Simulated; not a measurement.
**Time and memory for NaBH4**

```yaml
crystal:
  lattice:
    - [4.31911791, 0.0, 0.0]
    - [0.0, 4.31911791, 0.0]
    - [0.0, 0.0, 5.75694293]
  atoms:
    - { symbol: Na, position: [0.5, 0.5, 0.5] }
    - { symbol: Na, position: [0.0, 0.0, 0.0] }
    - { symbol: B, position: [0.5, 0.5, 0.0] }
    - { symbol: B, position: [0.0, 0.0, 0.5] }
    - { symbol: H, position: [0.26951004, 0.51899808, 0.87840287] }
    - { symbol: H, position: [0.76951004, 0.98100192, 0.62159713] }
    - { symbol: H, position: [0.73048996, 0.48100192, 0.87840287] }
    - { symbol: H, position: [0.23048996, 0.01899808, 0.62159713] }
    - { symbol: H, position: [0.51899808, 0.73048996, 0.12159713] }
    - { symbol: H, position: [0.98100192, 0.23048996, 0.37840287] }
    - { symbol: H, position: [0.48100192, 0.26951004, 0.12159713] }
    - { symbol: H, position: [0.01899808, 0.76951004, 0.37840287] }
kpoints:
  mp_grid: { grid: [7, 7, 5] }
scf:
  occupations: { method: fermi_dirac, width: 0.02 }
hamiltonian:
  xc: pbe
  pseudopotentials: { kind: paw }
output:
  forces: true
  stress: true
  populations: true
  efg:
    quadrupole_moments_barn: { Na: 0.104, B: 0.04059, H: 0.00285783 }
    contact_densities: true
  write_density: true
  write_potential: true
  elf: true
  volumetric_format: npy
basis:
  ecutwfc: 550
```

```sh
dft run input.yaml --threads 1 --pin off --max-ram 2560MiB --backend cpu --events-out ev --progress --plain --runs-dir out
```

It runs on 1 thread of Arm Neoverse V1 (aarch64; 8 cores open to the job, memory cap 2.5 GiB, no GPU), a shared host with a load of 0.4 a core.

Problem. Estimate the wall time and the peak memory.

Solution. About 17 s of wall time (17 s of CPU time) and 0.41 GiB. The run holds 32 valence electrons in 28 bands, about 3147 plane waves a k-point and 30 irreducible k-points, and took 6 SCF iterations. Times on a shared host vary by tens of per cent.
